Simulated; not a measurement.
**TiSeS: do energies and stresses tell the same story?**

Computed with DFT PBE+D3(BJ), scalar-relativistic, plane waves, PAW.

Settings: cutoff 420 eV, Γ-centred mesh 12×12×8 on the computed 3-atom cell, Gaussian smearing of 0.10 eV; no spin polarisation.

Relaxed cell: P3m1, a = 3.417 Å, b = 3.417 Å, c = 5.746 Å, α = 90.00°, β = 90.00°, γ = 120.00°, 3 atoms in the primitive cell. Whether it is the stable form of this composition wasn't checked.

Energies at zero smearing and pressures from the stress tensor, at volumes with shape and atoms relaxed:
```json
{"V (Å³/atom)": "17.047", "E − E(first) (meV/atom)": "0.00", "P (GPa)": "7.81"}
{"V (Å³/atom)": "17.628", "E − E(first) (meV/atom)": "-23.32", "P (GPa)": "5.14"}
{"V (Å³/atom)": "18.209", "E − E(first) (meV/atom)": "-37.91", "P (GPa)": "2.98"}
{"V (Å³/atom)": "18.790", "E − E(first) (meV/atom)": "-45.52", "P (GPa)": "1.28"}
{"V (Å³/atom)": "19.371", "E − E(first) (meV/atom)": "-47.77", "P (GPa)": "0.01"}
{"V (Å³/atom)": "19.953", "E − E(first) (meV/atom)": "-46.03", "P (GPa)": "-0.96"}
{"V (Å³/atom)": "20.534", "E − E(first) (meV/atom)": "-41.23", "P (GPa)": "-1.66"}
{"V (Å³/atom)": "21.309", "E − E(first) (meV/atom)": "-31.79", "P (GPa)": "-2.19"}
```

Question: Check P = −dE/dV between neighbouring volumes, and get the bulk modulus from the pressures alone.

Answer: With 1 eV/Å³ = 160.2 GPa:
```json
{"middle V (Å³/atom)": "17.337", "−ΔE/ΔV (GPa)": "6.428", "mean P (GPa)": "6.476"}
{"middle V (Å³/atom)": "17.919", "−ΔE/ΔV (GPa)": "4.022", "mean P (GPa)": "4.062"}
{"middle V (Å³/atom)": "18.500", "−ΔE/ΔV (GPa)": "2.098", "mean P (GPa)": "2.134"}
{"middle V (Å³/atom)": "19.081", "−ΔE/ΔV (GPa)": "0.622", "mean P (GPa)": "0.646"}
{"middle V (Å³/atom)": "19.662", "−ΔE/ΔV (GPa)": "-0.481", "mean P (GPa)": "-0.477"}
{"middle V (Å³/atom)": "20.243", "−ΔE/ΔV (GPa)": "-1.322", "mean P (GPa)": "-1.309"}
{"middle V (Å³/atom)": "20.921", "−ΔE/ΔV (GPa)": "-1.953", "mean P (GPa)": "-1.923"}
```

The two differ by 0.05 GPa at most. The mean of two end pressures misses the average over a step by about ΔV² P″/12, up to 0.05 GPa here; with that taken off 0.03 GPa remains. The stress is the derivative of the free energy, not of the energy at zero smearing, and with free energies 0.01 GPa remains. Around V = 19.371 Å³/atom, the two neighbours give B = −V ΔP/ΔV = 19.371 × 2.25 / 1.162 = 37.4 GPa, against B0 = 36.5 GPa from the Birch–Murnaghan fit of the energies.

A ferromagnetic start lost its moments in a first run, so spin was left out; other magnetic orders weren't tried.

Wall times with 3 atoms in the input, where recorded: PBE+D3(BJ) cell relaxation, 34 s; PBE+D3(BJ) single point, 82 s; PBE+D3(BJ) fixed-volume relaxation (7 runs), 86 s to 2.2 min each. They ran on one thread of Arm Neoverse V1. Launch command: `dft run input.yaml --threads 1 --pin off --max-ram 2560MiB --backend cpu --events-out ev --progress --plain --runs-dir out`. This isn't a like-for-like benchmark. The hosts were shared, and the program was a development build.
